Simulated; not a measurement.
**Structures of MoSe2: which is lowest?**

Plane-wave DFT with scalar-relativistic PAW potentials, cutoff 420 eV, Γ-centred meshes chosen by cell and gap, Gaussian smearing with energies taken to zero width. Every cell was relaxed (cell and atoms) in a run of its own, within the symmetry of its start. Functional: LDA.

Relaxed structures (starts from databases or built by putting these elements on another compound's sites):
A. P6_3/mmc, 6 atoms in the computed cell, a = 3.248 Å, c = 12.741 Å; sites (symmetry × multiplicity) Mo -6m2 × 2, Se 3m. × 4; start: database
B. P-6m2, 3 atoms in the computed cell, a = 3.244 Å, c = 16.469 Å; sites (symmetry × multiplicity) Se 3m. × 2, Mo -6m2 × 1; start: built

Q: Rank them by energy. Could pressure change the order?

A:
```tsv
structure	group	E − E(lowest) (meV/atom)	V (Å³/atom)	gap on mesh (eV)
A	P6_3/mmc	0.0	19.40	0.76
B	P-6m2	42	50.04	1.64
```

A is lowest, 42 meV/atom under B. The lowest is also the densest of these, so pressure wouldn't bring one of the others in at first order. Other structures may lie lower than all of these, and vibrations aren't counted.

Each cell of MoSe2 holds layers, and where no dispersion correction was added their binding is poorly described.

Run times: of two timed runs behind this (LDA cell relaxation; inputs of 3 to 6 atoms), the shorter needed 37 s of wall time and the longer 49 s, on 1 to 2 threads of Arm Neoverse V2. Launch command of the longer: `dft run input.yaml --threads 1 --pin off --max-ram 2560MiB --backend cpu --events-out ev --progress --plain --runs-dir out`. The hosts were shared with other jobs. The program was a development build.
